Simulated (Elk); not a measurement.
BiTeBr under changes of volume

One of the cells (36.500 Å³/atom); the others are scaled copies at fixed shape and fractional positions:

```xyz
3
Lattice="4.3096 0.0000 0.0000 -2.1548 3.7322 0.0000 0.0000 0.0000 6.8078" Properties=species:S:1:pos:R:3 pbc="T T T"
Bi    0.0000    0.0000    0.0419
Te    0.0000    2.4882    1.7764
Br    2.1548    1.2441    4.9896
```

The cell is a database's computed one.

```yaml
Program: Elk 11.2.3 (patched build)
Functional: PBEsol
Potentials_or_basis: APW+lo converged
rgkmax: 10
k_mesh: 7 × 7 × 4
Occupations: fermi-dirac, width 0.05 eV
Spin: no spin polarisation
```

| volume (Å³/atom) | energy over the lowest point (meV/atom) | largest force (eV/Å) |
| --- | --- | --- |
| 34.310 | ? | ? |
| 35.040 | 0.95 | 0.302 |
| 35.770 | 0.00 | 0.122 |
| 36.500 | 2.93 | 0.108 |
| 37.230 | 9.31 | 0.225 |
| 37.960 | 18.82 | 0.375 |
| 38.690 | 31.04 | 0.514 |

Question: What does the run at 34.310 Å³/atom give?

Answer: Energy over the lowest point 6.27 meV/atom; largest force 0.507 eV/Å.

Worked out: A Birch-Murnaghan fit of order 3 (a polynomial in V^(-2/3)) to the other rows has its minimum at 35.57 Å³/atom with B0 = V·E''(V) = 43 GPa and B' = 4.6 at fixed shape and positions, which overstates the stiffness. It gives 6.27 meV/atom at 34.310 Å³/atom, against the run's 6.27.

Energies are extrapolated to zero smearing.

Caveats: this functional lacks dispersion, which binds the layers, so the pressure and a relaxed spacing across them are unreliable; forces at this basis size can be off by some per cent; some core charge leaks from the spheres.

Timing: 7 timed runs behind this (PBEsol equation of state; inputs of 3 atoms) took 2.2 to 2.4 min of wall time each (median 2.3 min), on 8 threads of Intel Xeon 6975P-C (Granite Rapids). Launch command: `OMP_NUM_THREADS=8 elk`. The hosts were shared, so the times are rough.
